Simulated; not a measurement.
AgI: energy along a strain

AgI, P4/nmm, a = 4.471 Å, c = 6.645 Å (as given, not relaxed at this level: -1.1 GPa, forces to 0.02 eV/Å). This isn't the usual stable structure of the compound. The program: PBE+D3(BJ), PAW, 420 eV, Γ-centred 6×6×4 mesh on 4 atoms, Gaussian smearing 0.05 eV; no spin polarisation. Cell vectors (Å): 4.471 0.000 0.000; 0.000 4.471 0.000; 0.000 0.000 6.645. The cell is strained by x per cent times the pattern (0 0 0 0 1 0) in the order xx yy zz yz xz xy (engineering shears), with fractional coordinates held. y is the free energy over the start, V0 = 33.216 Å³/atom. Symmetry makes y even in x. Points with a strain past 8.5 % were computed too (2) and aren't used here.

| x (%) | y (meV/atom) |
| --- | --- |
| -5.00 | 5.21 |
| 0.00 | 0.00 |
| 2.50 | 1.30 |
| 6.25 | 8.18 |
| 7.50 | ? |

Q: Fit y = c2 x² + c4 x⁴ to the other rows, get the stiffness along the pattern, and predict the missing energy.

A: Least squares on the rows shown. y = 0.2069 x² + 6.296×10⁻⁵ x⁴. The clamped-ion stiffness p·C·p = 2 × 2.069 eV × 160.2 / 33.216 Å³ = 20.0 GPa, which is C55 in these axes (second derivative at the start, which stands under stress). At x = 7.50 the fit asked for gives 11.84 meV/atom. The run gave 11.85 meV/atom, so the fit is 0.01 meV/atom too low, a small miss on the scale of the series.

Cost: 7 of the runs behind this (PBE+D3(BJ) single point; inputs of 4 atoms) needed 7.3 to 13 s of wall time each (median 13 s), on one thread (processor not recorded). The program was a development build.
